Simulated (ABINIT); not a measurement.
## AlAs: single point with PBE

AlAs:

```xyz
2
Lattice="0.0000 2.8304 2.8304 2.8304 0.0000 2.8304 2.8304 2.8304 0.0000" Properties=species:S:1:pos:R:3 pbc="T T T"
As    4.2456    4.2456    4.2456
Al    0.0000    0.0000    0.0000
```

```json
{
  "Program": "ABINIT 10.8.3 (patched build)",
  "Task": "single point",
  "Functional": "PBE",
  "Potentials or basis": "PseudoDojo NC FR PBE v0.4 standard",
  "Cutoff": "1034 eV",
  "k mesh": "6 × 6 × 6",
  "Occupations": "fermi-dirac, width 0.05 eV",
  "Spin": "spin-orbit coupling, no magnetisation"
}
```

| Property | Result |
| --- | --- |
| Pressure | 1.8 GPa |
| Band gap on the k mesh | 1.34 eV, indirect (least direct gap 1.95 eV) |
| Valence electrons inside the program's atomic spheres | As 12.43; Al 0.90 |

Levels at points of the mesh, in eV from the valence-band top:
```csv
k point,band 14,band 15,band 16,band 17,band 18,band 19,band 20,band 21,band 22,band 23
"(0.00, 0.00, 0.00)",-0.30,0.00,0.00,0.00,0.00,1.95,1.95,4.17,4.17,4.21
"(0.50, 0.00, 0.00)",-5.67,-1.01,-1.01,-0.84,-0.84,2.04,2.04,4.58,4.58,4.60
"(0.50, 0.50, 0.00)",-5.53,-2.33,-2.33,-2.21,-2.21,1.34,1.34,2.20,2.20,10.15
```

Wall time 44 s on 4 MPI ranks on Arm Neoverse V1, on a shared host, peak memory 0.36 GiB a rank.

A k mesh can miss the band edges.
